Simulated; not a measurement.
WS2: the effect of functional

WS2, a slab with vacuum:

```xyz
3
Lattice="3.1835 0.0000 0.0000 -1.5918 2.7570 0.0000 0.0000 0.0000 16.9506" Properties=species:S:1:pos:R:3 pbc="T T T"
W     0.0000    0.0000    0.0000
S     0.0000    1.8380    1.5595
S     0.0000    1.8380   15.3911
```

Alike in all runs:

```yaml
Program: an electronic-structure code
Task: band structure
Potentials_or_basis: all-electron LAPW, scalar-relativistic
Basis_error_allowed: 0.002 eV/atom
k_mesh: 10 × 10 × 2
Occupations: fermi-dirac, width 0.05 eV
Spin: no spin polarisation
```

```csv
functional,cutoff,gap on the mesh (eV),largest force (eV/Å)
PBEsol,259 eV (chosen from the basis error),1.99,0.12
LDA,260 eV (chosen from the basis error),?,?
r2SCAN,259 eV (chosen from the basis error),2.09,0.02
```

Problem. What does the run with functional LDA give?

Solution. gap on the mesh 1.98 eV; largest force 0.40 eV/Å.

Caveats: spin-orbit coupling is left out, which moves the levels of the heavy elements.

A k mesh can miss the band edges.

Wall-clock times with 3 atoms in the input: LDA band structure, 51 s; PBEsol band structure, 52 s; r2SCAN band structure, 60 s. They ran on 2 threads of Arm Neoverse V2. This isn't a like-for-like benchmark. The hosts were shared, and the program was a development build.
